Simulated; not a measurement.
**³³S nuclear quadrupole resonance in SnS2**

Cell: a COD entry whose atoms were relaxed with PBE, the cell held.

```yaml
crystal:
  lattice:
    - [3.63900, 0.00000, 0.00000]
    - [-1.81950, 3.15147, 0.00000]
    - [0.00000, 0.00000, 5.86800]
  atoms:
    - { symbol: Sn, position: [0.00000, 0.00000, 0.00000] }
    - { symbol: S, position: [0.33333, 0.66667, 0.25356] }
    - { symbol: S, position: [0.66667, 0.33333, 0.74644] }
```

Atom numbers follow the list; atoms alike are taken as one site, whose name carries the number of the first.

Level of theory: DFT, PBE, plane waves and PAW (field gradients read without the response of the frozen cores, which leaves them typically 4 to 6 % off), scalar-relativistic, 420 eV cutoff, Γ-centred 9×9×5 k-points, Fermi–Dirac smearing 0.02 eV.

³³S: I = 3/2, Q = -69.40 mb (year-2017 value). Static lattice, zero field.

(1) At which frequencies do the ³³S NQR lines lie?

## Answers

(1) For I = 3/2 there is one line, ν = (|C_Q|/2)(1 + η²/3)^½.

| site | atoms | V_zz (10²¹ V/m²) | C_Q (MHz) | η | line frequencies (MHz) |
| --- | --- | --- | --- | --- | --- |
| S | 2, 3 | -3.81 | 6.40 | 0.00 | 3.20 |

An axis of threefold or higher order runs through S, so V_zz lies along it and η is zero.

Without spin–orbit coupling (the program notes it for Sn) the gradients can shift by some per cent, and by up to a factor of two, as the program warns.

The relaxation (3 steps) took 6.2 s of wall time (6 s of CPU time) and 0.41 GiB at its peak, on 1 thread of Intel Xeon 6975P-C (Granite Rapids) (x86_64; 16 cores open to the job, memory cap 3.0 GiB, no GPU), a shared host with a load of 0.9 a core.
